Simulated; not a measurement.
# GaP (P6_3mc): relaxation of cell and atoms with PBE+D3(BJ)

Aim: the relaxation of cell and atoms of GaP with PBE+D3(BJ).

All numbers are computed with an electronic-structure code; they aren't measurements. Logs are shortened: lines on timing, memory, paths and dates and some standing lists are left out, and cuts for length are marked.

### Step 1. The crystal as given

The structure is hexagonal, space group P6_3mc (No. 186). Conventional cell: a = 3.842 Å, b = 3.842 Å, c = 6.333 Å, α = 90.00°, β = 90.00°, γ = 120.00°. Around Ga (site symmetry 3m) lie 4 P at 2.36 to 2.37 Å. Around P (site symmetry 3m) lie 4 Ga at 2.36 to 2.37 Å.

Measurements of this composition are mostly on another form, of space group No. 216.

### Step 2. Relaxation of cell and atoms, PBE+D3(BJ)

Contents of input.yaml:

```yaml
crystal:
  lattice:
    - [3.8417188846, 0.0, 0.0]
    - [-1.9208594423, 3.3270261483, 0.0]
    - [0.0, 0.0, 6.33293273]
  atoms:
    - { symbol: Ga, position: [0.3333333333, 0.6666666667, 5.449e-05] }
    - { symbol: Ga, position: [0.6666666667, 0.3333333333, 0.50005449] }
    - { symbol: P, position: [0.3333333333, 0.6666666667, 0.37394551] }
    - { symbol: P, position: [0.6666666667, 0.3333333333, 0.87394551] }
hamiltonian:
  xc: pbe
  pseudopotentials: { kind: paw }
  dispersion: d3bj
kpoints:
  mp_grid: { grid: [8, 8, 4] }
scf:
  occupations: { method: fermi_dirac, width: 0.05 }
output:
  forces: true
  stress: true
relax:
  f_tol: 0.01
  max_steps: 40
  cell: { stress_tol: 0.05 }
```

Potentials or basis: built-in PAW.

Command:

```console
> dft run input.yaml --threads 2 --pin off --max-ram 5120MiB --backend cpu --events-out ev --progress --plain --runs-dir out
```

Log:

```text
Warning: RAYON_NUM_THREADS=2 ignored (pool sized by the plan → 2); use --threads N
Engine: dft, x86_64-unknown-linux-gnu
Pseudopotentials: kind: paw
Pseudopotential: Ga, paw, valence charge 13, recommended cutoff 420 eV (normal), Ga.paw
Pseudopotential: P, paw, valence charge 5, recommended cutoff 420 eV (normal), P.paw
Functional definition: PBE
  parameter kappa = 0.804
  parameter beta = 0.06672455060314922
  exchange = pbe_x(kappa = kappa, mu = beta*pi^2/3)
  correlation = pbe_c(beta = beta)
Crystal: 4 atoms, lattice volume = 80.944 Å³
Basis set: ecut = 420 eV, 1581 PW (Γ), exchange–correlation on 54×54×90 points (8 copies of the dense FFT grid, shifted against one another)
Bands: 22, of which v1, the nominal top of the filled ones, is band 18 counted from 1 (17 counted from 0)
Symmetry: 12 space group operations
Space group: P63mc (ITA 186), of the structure as read, at distance tolerance 4.3e-5 Å
k-points: 30 of 256 (time reversal used)
Non-local potential: Ga, projectors of the file, l = 0: 2, l = 1: 2, l = 2: 3, l = 3: 1
Non-local potential: P, projectors of the file, l = 0: 2, l = 1: 2, l = 2: 2
PAW form: soft (Blöchl's): semilocal exchange-correlation on the pseudo side does not see the compensation charge
PAW one-centre angular grid: Ga, 590 points (default); XC on 64 Gauss nodes
PAW one-centre angular grid: P, 110 points (default); XC on 64 Gauss nodes
Initial density: superposition of atomic densities (neutral atoms: chi_scale 0, normalization atom), corrected by the library's trained network
Initial wavefunctions: pseudopotential atomic-orbital guess
Functional: x = pbe(κ = 0.804, μ = 0.2195149727645171), c = pbe(β = 0.06672455060314922)
SCF iter   1: F=—  HF=-9080.328193 eV  |F-HF|=—  |Δ(HF+E_count)|=         —  Δρ=1.43e-3  dr2=2.41e-3  ethr=1.77e-3  ⟨swp⟩=6.1  Hψ=3301  notcnv=0
preconditioner: auto → Resta (q_TF=auto, 2.384 Å⁻¹)  ε∞=4.2  [insulator: Δε(μ)=1.358 eV  Ē_g=13.917 eV  σ=0.050 eV  W_gap=1.00  n_scr=22 (ndim 8)  ℏωp=24.8 eV  f_vac=0.022  D(μ)=0.00/eV (n_scr^D=0)  ε∞_Penn≈4.2]
SCF iter   2: F=—  HF=-9080.324911 eV  |F-HF|=—  |Δ(HF+E_count)|=   3.28e-3  Δρ=9.46e-4  dr2=5.47e-4  ethr=6.70e-6  ⟨swp⟩=2.7  Hψ=1527  notcnv=0
SCF iter   3: F=—  HF=-9080.324773 eV  |F-HF|=—  |Δ(HF+E_count)|=   1.38e-4  Δρ=3.76e-4  dr2=1.55e-4  ethr=1.52e-6  ⟨swp⟩=2.0  Hψ=960  notcnv=0
SCF iter   4: F=—  HF=-9080.324829 eV  |F-HF|=—  |Δ(HF+E_count)|=   5.59e-5  Δρ=1.74e-4  dr2=3.73e-5  ethr=4.31e-7  ⟨swp⟩=2.1  Hψ=791  notcnv=0
SCF iter   5: F=—  HF=-9080.324852 eV  |F-HF|=—  |Δ(HF+E_count)|=   2.31e-5  Δρ=6.68e-5  dr2=3.75e-6  ethr=1.03e-7  ⟨swp⟩=2.0  Hψ=904  notcnv=0
SCF iter   6: F=-9080.324854 eV  HF=-9080.324854 eV  |F-HF|=2.11e-8  |Δ(HF+E_count)|=   2.71e-6  Δρ=7.90e-6  dr2=6.80e-8  ethr=2.78e-10  ⟨swp⟩=4.0  Hψ=3262  notcnv=0
SCF 1 converged in 6 iterations: F = -9080.324854 eV  dr2 = 6.80e-8
relax step   1: F+E_penalty+E_count = -9080.32485433 eV  Δ(F+E_penalty+E_count) = +0.000e0 eV  max|allowed force component| = 6.767e-3 eV/Å  Δτ_max = 0.0000 Å  P = -0.207 GPa  Ω = 80.944 Å³  (6 SCF iters, dr2 threshold 1.00e-7 eV, accepted)
Crystal: 4 atoms, lattice volume = 80.800 Å³
Initial density: handed on by an earlier stage of this run
Initial wavefunctions: those handed on with the density
iter 1 solved again at ethr=2.45e-8 eV; its pass at ethr=3.10e-3 eV (dr2=8.82e-6 eV) is discarded
SCF iter   1: F=—  HF=-9080.325015 eV  |F-HF|=—  |Δ(HF+E_count)|=         —  Δρ=1.05e-4  dr2=9.47e-6  ethr=2.45e-8  ⟨swp⟩=2.9  Hψ=3846  notcnv=0
preconditioner: auto → Resta (q_TF=auto, 2.384 Å⁻¹)  ε∞=4.2  [insulator: Δε(μ)=1.379 eV  Ē_g=13.914 eV  σ=0.050 eV  W_gap=1.00  n_scr=22 (ndim 8)  ℏωp=24.8 eV  f_vac=0.020  D(μ)=0.00/eV (n_scr^D=0)  ε∞_Penn≈4.2]
SCF iter   2: F=—  HF=-9080.325018 eV  |F-HF|=—  |Δ(HF+E_count)|=   3.18e-6  Δρ=5.77e-5  dr2=2.83e-6  ethr=2.45e-8  ⟨swp⟩=1.8  Hψ=759  notcnv=0
SCF iter   3: F=—  HF=-9080.325018 eV  |F-HF|=—  |Δ(HF+E_count)|=   3.22e-7  Δρ=1.11e-5  dr2=1.32e-7  ethr=7.87e-9  ⟨swp⟩=2.2  Hψ=887  notcnv=0
SCF iter   4: F=-9080.325018 eV  HF=-9080.325018 eV  |F-HF|=5.31e-8  |Δ(HF+E_count)|=   7.17e-8  Δρ=7.56e-6  dr2=3.95e-8  ethr=3.07e-10  ⟨swp⟩=5.0  Hψ=2508  notcnv=0
SCF 2 converged in 4 iterations: F = -9080.325018 eV  dr2 = 3.95e-8
relax step   2: F+E_penalty+E_count = -9080.32501800 eV  Δ(F+E_penalty+E_count) = -1.637e-4 eV  max|allowed force component| = 1.232e-3 eV/Å  Δτ_max = 0.0006 Å  P = -0.060 GPa  Ω = 80.800 Å³  energy of the carried Pulay correction = +3.717e-5 eV  (4 SCF iters, dr2 threshold 1.11e-7 eV, accepted)
Crystal: 4 atoms, lattice volume = 80.739 Å³
iter 1 solved again at ethr=5.76e-9 eV; its pass at ethr=3.10e-3 eV (dr2=2.08e-6 eV) is discarded
SCF iter   1: F=—  HF=-9080.325041 eV  |F-HF|=—  |Δ(HF+E_count)|=         —  Δρ=4.29e-5  dr2=2.19e-6  ethr=5.76e-9  ⟨swp⟩=3.0  Hψ=3857  notcnv=0
preconditioner: auto → Resta (q_TF=auto, 2.385 Å⁻¹)  ε∞=4.2  [insulator: Δε(μ)=1.377 eV  Ē_g=13.917 eV  σ=0.050 eV  W_gap=1.00  n_scr=22 (ndim 8)  ℏωp=24.8 eV  f_vac=0.020  D(μ)=0.00/eV (n_scr^D=0)  ε∞_Penn≈4.2]
SCF iter   2: F=—  HF=-9080.325046 eV  |F-HF|=—  |Δ(HF+E_count)|=   4.54e-6  Δρ=2.46e-5  dr2=6.97e-7  ethr=5.76e-9  ⟨swp⟩=2.1  Hψ=856  notcnv=0
SCF iter   3: F=—  HF=-9080.325046 eV  |F-HF|=—  |Δ(HF+E_count)|=   1.35e-8  Δρ=6.32e-6  dr2=4.92e-8  ethr=1.94e-9  ⟨swp⟩=2.0  Hψ=918  notcnv=0
SCF iter   4: F=-9080.325046 eV  HF=-9080.325046 eV  |F-HF|=8.63e-9  |Δ(HF+E_count)|=   2.25e-8  Δρ=3.75e-6  dr2=1.03e-8  ethr=5.11e-11  ⟨swp⟩=5.0  Hψ=2537  notcnv=0
SCF 3 converged in 4 iterations: F = -9080.325046 eV  dr2 = 1.03e-8
relax step   3: F+E_penalty+E_count = -9080.32504568 eV  Δ(F+E_penalty+E_count) = -2.769e-5 eV  max|allowed force component| = 2.140e-4 eV/Å  Δτ_max = 0.0001 Å  P = +0.004 GPa  Ω = 80.739 Å³  energy of the carried Pulay correction = +5.289e-5 eV  (4 SCF iters, dr2 threshold 1.84e-8 eV, accepted)
Initial wavefunctions: pseudopotential atomic-orbital guess (no wavefunctions were taken with the density)
iter 1 solved again at ethr=6.28e-7 eV; its pass at ethr=3.10e-3 eV (dr2=2.26e-4 eV) is discarded
SCF iter   1: F=—  HF=-9080.324988 eV  |F-HF|=—  |Δ(HF+E_count)|=         —  Δρ=6.46e-6  dr2=2.00e-8  ethr=6.28e-7  ⟨swp⟩=3.4  Hψ=5102  notcnv=0
eigensolver tolerance schedule: the retry pair's looser diagonalisation over-reported the residual by 11281.79 of it (diagonalisation noise at an unbounded share of the residual, at the tolerance the schedule requests for it); recorded, not acted on — ethr = c·dr2/N_el stays at c = 1.0e-1
preconditioner: auto → Resta (q_TF=auto, 2.385 Å⁻¹)  ε∞=4.2  [insulator: Δε(μ)=1.377 eV  Ē_g=13.917 eV  σ=0.050 eV  W_gap=1.00  n_scr=22 (ndim 8)  ℏωp=24.8 eV  f_vac=0.021  D(μ)=0.00/eV (n_scr^D=0)  ε∞_Penn≈4.2]
SCF iter   2: F=—  HF=-9080.324994 eV  |F-HF|=—  |Δ(HF+E_count)|=   5.21e-6  Δρ=2.26e-6  dr2=4.13e-9  ethr=5.57e-11  ⟨swp⟩=3.2  Hψ=1566  notcnv=0
SCF iter   3: F=—  HF=-9080.324994 eV  |F-HF|=—  |Δ(HF+E_count)|=   3.41e-9  Δρ=1.91e-6  dr2=2.42e-9  ethr=1.15e-11  ⟨swp⟩=2.0  Hψ=1162  notcnv=0
SCF iter   4: F=—  HF=-9080.324994 eV  |F-HF|=—  |Δ(HF+E_count)|=   3.21e-9  Δρ=4.04e-7  dr2=2.19e-10  ethr=6.72e-12  ⟨swp⟩=2.0  Hψ=878  notcnv=0
SCF iter   5: F=-9080.324994 eV  HF=-9080.324994 eV  |F-HF|=3.64e-11  |Δ(HF+E_count)|=  3.69e-10  Δρ=1.55e-7  dr2=2.69e-11  ethr=1.00e-12  ⟨swp⟩=3.7  Hψ=2779  notcnv=0
SCF 4 converged in 5 iterations: F = -9080.324994 eV  dr2 = 2.69e-11
relax step   4: F+E_penalty+E_count = -9080.32499359 eV  Δ(F+E_penalty+E_count) = +5.210e-5 eV  max|allowed force component| = 2.199e-4 eV/Å  Δτ_max = 0.0000 Å  P = +0.003 GPa  Ω = 80.739 Å³  stress off target by 1.28e-2 GPa  SCF on the basis re-selected at this cell (its energy is not comparable with the rows above)  (5 SCF iters)
basis re-selected at this cell: Δ(F+E_penalty+E_count) = +5.210e-5 eV, ΔP = -0.000 GPa vs the last step (what re-selecting the basis moved, of the pressure what is left beyond the Pulay correction that the steps carried, after the strain that the cell walked since its last selection, with what the two solves' SCF thresholds leave and, on support functions, any second-order correction that the steps lacked; it is no measure of the basis error at this ecutwfc). This SCF's stress stands 1.28e-2 GPa from its target on what of the cell is left free (relax.cell.stress_tol is 5.00e-2 GPa) and its largest allowed force component is 2.20e-4 eV/Å (relax.f_tol is 1.00e-2 eV/Å): within both
SCF converged after 5 iterations
Free energy (F): -9080.324994 eV
Harris-Foulkes:  -9080.324994 eV  (|F-HF|=3.64e-11)
Internal energy: -9080.324994 eV  (E = F + TS)
E sigma→0 (E₀):  -9080.324994 eV
Entropy (-TS):   -0.000000 eV (-0.000 meV/atom)
Fermi energy:    7.919105 eV
--- Per-component energies (eV) ---
  E_band       = -115.529231
  E_kinetic    = 372.836114
  E_local      = -4402.184736  (includes V_loc(G=0)·N_el)
  E_nonlocal   = 917.751955
  E_hartree    = 2036.162376
  E_xc         = -261.642847
  E_vxc        = -238.177493  (∫ρ·V_xc dr)
  E_paw        = -5116.807400  (= ΣΔE_a)
  E_vpaw       = -838.079316  (= ΣTr[D̂ρ^β])
  E_aug_tail   = -0.000210  (compensation charges beyond the density's cutoff)
  E_ewald      = -2625.173013
  E_disp       = -1.267232  (pairwise vdW)
  E_smearing   = -0.000000  (= −TS)
  E_closure    = -0.000000  (closes the sum)
  Σ components = -9080.324994   (vs F -9080.324994, Δ=0.00e0)
--- Forces (eV/Å), atoms counted from 1 ---
  atom   1  Ga    -0.00000000    -0.00000000     0.00021984
  atom   2  Ga    -0.00000000     0.00000000     0.00021984
  atom   3  P      0.00000000    -0.00000000    -0.00021987
  atom   4  P      0.00000000     0.00000000    -0.00021987
  max |Σ_I F_I| component: 5.54e-8 eV/Å
--- Stress (GPa, compression-positive) ---
       -0.001520       0.000000      -0.000000
        0.000000      -0.001520       0.000000
       -0.000000       0.000000       0.012752
  P = ⅓ Tr σ = 0.0032 GPa (0.032 kbar)
--- Relaxed structure (3 steps of the walk, 3 accepted, 1 SCFs on fresh bases) ---
  F+E_penalty+E_count = -9080.32499359 eV   max|allowed force component| = 2.199e-4 eV/Å   (the final SCF, on the basis selected at the relaxed cell)
  cell:  # Å, volume = 80.7389 Å³
    - [3.83812767458936, 0.0, 8.908459615553735e-34]
    - [-1.91906383729468, 3.323916069162479, -4.577669045147384e-34]
    - [-1.1278286638013499e-33, 3.5244645743792183e-35, 6.32868274808371]
  atoms:
    - { symbol: Ga, position: [0.33333333333333337, 0.6666666666666667, 0.00013177101508422685] }
    - { symbol: Ga, position: [0.6666666666666667, 0.33333333333333337, 0.5001317710150842] }
    - { symbol: P, position: [0.33333333333333337, 0.6666666666666667, 0.3738682289849158] }
    - { symbol: P, position: [0.6666666666666667, 0.33333333333333337, 0.8738682289849159] }
```

It took 3.8 s on 2 threads of AMD EPYC 9R45 (Zen 5), shared host; peak memory 0.41 GiB.

Results:

```
Free energy                            : -9080.3250 eV
Relaxed volume                         : 20.18 Å³/atom
Relaxed cell                           : a = 3.838 Å, b = 3.838 Å, c = 6.329 Å, α = 90.00°, β = 90.00°, γ = 120.00°
Space group after relaxing (to 0.05 Å) : P6_3mc (No. 186)
Energy gained by relaxing              : 0.0 meV/atom
Ionic steps                            : 4
Pressure after relaxing                : 0.0 GPa
Band gap on the k mesh                 : 1.38 eV
```

Step by step:
```
step  energy change (eV)  largest force (eV/Å)  volume (Å³)
   1              0.0000                0.0068        80.94
   2             -0.0002                0.0012        80.80
   3             -0.0002                0.0002        80.74
   4             -0.0001                0.0002        80.74
```

Final structure:
```
CELL_PARAMETERS angstrom
3.83813 0.00000 0.00000
-1.91906 3.32392 0.00000
0.00000 0.00000 6.32868
ATOMIC_POSITIONS crystal
Ga 0.33333 0.66667 0.00013
Ga 0.66667 0.33333 0.50013
P 0.33333 0.66667 0.37387
P 0.66667 0.33333 0.87387
```

Caveat: the plane-wave basis is chosen anew once the cell has moved, so the energies of steps on either side of that aren't comparable. A k mesh can miss the band edges.
